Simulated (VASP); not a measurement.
## MnSn2: single point with PBE

MnSn2:

```
Sn Mn
1.0
    -3.32950    3.32950    2.72350
     3.32950   -3.32950    2.72350
     3.32950    3.32950   -2.72350
Sn Mn
4 2
Direct
  0.83770 0.66230 0.50000
  0.33770 0.83770 0.17540
  0.16230 0.33770 0.50000
  0.66230 0.16230 0.82460
  0.75000 0.75000 0.00000
  0.25000 0.25000 0.00000
```

- Program: VASP 6.6.1
- Task: single point
- Functional: PBE
- Potentials or basis: VASP PAW PBE potentials, release 64 (Sn_d, Mn_pv)
- Cutoff: 520 eV
- k mesh: 6 × 6 × 6
- Occupations: gaussian, width 0.014 eV
- Spin: collinear spin, ferromagnetic start
- Starting moments: [0.0, 0.0, 0.0, 0.0, 4.0, 4.0] μB
- Further INCAR settings: ALGO = Normal; EDIFF = 1e-06; NBANDS = 54

```json
{"Pressure": "-0.9 GPa", "Largest force": "0.175 eV/Å", "Band gap on the k mesh": "none (metal or under the smearing width)", "Net moment": "4.56 μB per cell", "Site moments": "Sn -0.11; Mn +2.53 μB", "Valence electrons inside the program's atomic spheres": "Sn 12.28; Mn 11.63"}
```

Forces on the atoms (eV/Å):
```
Sn   0.124 -0.124  0.000
Sn  -0.124 -0.124  0.000
Sn  -0.124  0.124  0.000
Sn   0.124  0.124  0.000
Mn   0.000  0.000  0.000
Mn   0.000  0.000  0.000
```

Levels at points of the mesh, in eV from the Fermi level:
Spin up:
| k point | band 41 | band 42 | band 43 | band 44 | band 45 | band 46 |
| --- | --- | --- | --- | --- | --- | --- |
| (0.00, 0.00, 0.00) | -1.57 | -1.13 | -0.99 | -0.99 | -0.01 | 0.03 |
| (0.50, 0.00, 0.00) | -1.17 | -1.17 | -0.02 | -0.02 | 1.68 | 1.68 |
| (0.50, 0.50, 0.00) | -1.46 | -1.07 | -0.99 | 0.26 | 0.80 | 0.85 |
| (0.50, 0.50, 0.50) | -1.06 | 0.17 | 0.32 | 1.48 | 2.41 | 2.48 |
Spin down:
```
           k point  band 36  band 37  band 38  band 39  band 40  band 41  band 42  band 43
(0.00, 0.00, 0.00)    -2.15    -1.81    -1.60    -0.81    -0.61     0.27     0.55     1.71
(0.50, 0.00, 0.00)    -0.80    -0.43    -0.43     0.45     0.45     1.00     1.00     1.38
(0.50, 0.50, 0.00)    -1.88    -1.52    -0.67    -0.02     0.13     0.49     1.56     1.71
(0.50, 0.50, 0.50)    -0.66    -0.30    -0.09     0.70     0.89     1.53     1.53     1.57
```

Wall time 3.4 min on 1 thread of Intel(R) Xeon(R) 6975P-C (Granite Rapids) (shared host), peak memory 0.46 GiB.
